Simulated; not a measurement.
**Sr: the effect of functional**

The system is Sr.

```
Sr
1.0
     0.00000    3.04235    3.04235
     3.04235    0.00000    3.04235
     3.04235    3.04235    0.00000
Sr
1
Direct
  0.00000 0.00000 0.00000
```

Alike in all runs:

| Property | Result |
| --- | --- |
| Program | unnamed code |
| Task | band structure |
| Potentials or basis | all-electron LAPW, scalar-relativistic |
| Basis error allowed | 0.001 eV/atom |
| k mesh | 8 × 8 × 8 |
| Occupations | fermi-dirac, width 0.05 eV |
| Spin | no spin polarisation |

Problem. One run gave: pressure -0.9 GPa. Which functional did it use?
A. PBEsol
B. LDA
C. PBE
D. r2SCAN

Solution. A.

| functional | cutoff | pressure (GPa) |
| --- | --- | --- |
| PBEsol | 69 eV (chosen from the basis error) | -0.9 |
| LDA | 70 eV (chosen from the basis error) | -1.6 |
| r2SCAN | 69 eV (chosen from the basis error) | 0.1 |
| PBE | 69 eV (chosen from the basis error) | -0.3 |

Timing: 4 timed runs behind this took 1.8 to 4.6 s of wall time each, on one thread of AMD EPYC 7R43 (Zen 3) or Intel Xeon Platinum 8488C (Sapphire Rapids). The hosts were shared, and the program was a development build.
